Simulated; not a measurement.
Crystal: CrCuSe2.

```
Se Cu Cr
1.0
     1.83800    1.06117    6.45667
    -1.83800    1.06117    6.45667
     0.00000   -2.12234    6.45667
Se Cu Cr
2 1 1
Direct
  0.26100 0.26100 0.26100
  0.73900 0.73900 0.73900
  0.85600 0.85600 0.85600
  0.00000 0.00000 0.00000
```

Base run:

| Quantity | Value |
| --- | --- |
| Program | unnamed code |
| Functional | r2SCAN |
| Potentials or basis | built-in PAW |
| Cutoff | 500 eV (not typed: the program's choice for these potentials) |
| k mesh | 9 × 9 × 9 |
| Occupations | fermi-dirac, width 0.05 eV |
| Spin | collinear spin, ferromagnetic start |
| Starting moments | [0.0, 0.0, 0.6, 3.0] μB |
| Hubbard terms | Cr d U = 1 eV, Cu d U = 1 eV |

Its results: band gap on the k mesh 0.20 eV, indirect (least direct gap 0.93 eV); pressure 1.8 GPa; net moment 3.00 μB per cell; site moments Se -0.08, -0.12; Cu -0.04; Cr +3.02 μB; largest force 0.985 eV/Å.

Q: After a change of settings the same cell gave: band gap on the k mesh none (metal or under the smearing width); pressure 3.8 GPa; net moment 3.00 μB per cell; site moments Se -0.14, -0.18; Cu -0.05; Cr +3.21 μB; largest force 1.032 eV/Å. Which change was it?
A. hubbard terms from Cr d U = 1 eV, Cu d U = 1 eV to Cr d U = 2 eV, Cu d U = 2 eV
B. hubbard terms from Cr d U = 1 eV, Cu d U = 1 eV to Cr d U = 3 eV, Cu d U = 3 eV
C. hubbard terms from Cr d U = 1 eV, Cu d U = 1 eV to none; hubbard projectors from ortho-atomic (the default) to none

A: B.

Caveats: the magnetic or orbital state may not be the lowest; only a ferromagnetic start was run, and an antiferromagnetic order may lie lower in energy; the PAW data sets come from PBE, with cores solved anew for the run's functional, which leaves a small shift of forces and pressure; the k mesh misses the band edges, so the gap on the mesh is wider than the one along the path (some runs); forces of over 1 eV/Å show positions far from the minimum, so gaps and moduli don't describe the material at rest (some runs).

Wall time of the runs with 4 atoms in the input: r2SCAN+U band structure (4 runs), 2.4 to 3.4 min each; r2SCAN band structure, 2.9 min. They ran on 2 threads of Arm Neoverse V2. Launch command: `dft run input.yaml --threads 2 --pin off --max-ram 5632MiB --backend cpu --events-out ev --progress --plain --runs-dir out`. This isn't a like-for-like benchmark. The hosts were shared with other jobs. The program was a development build.
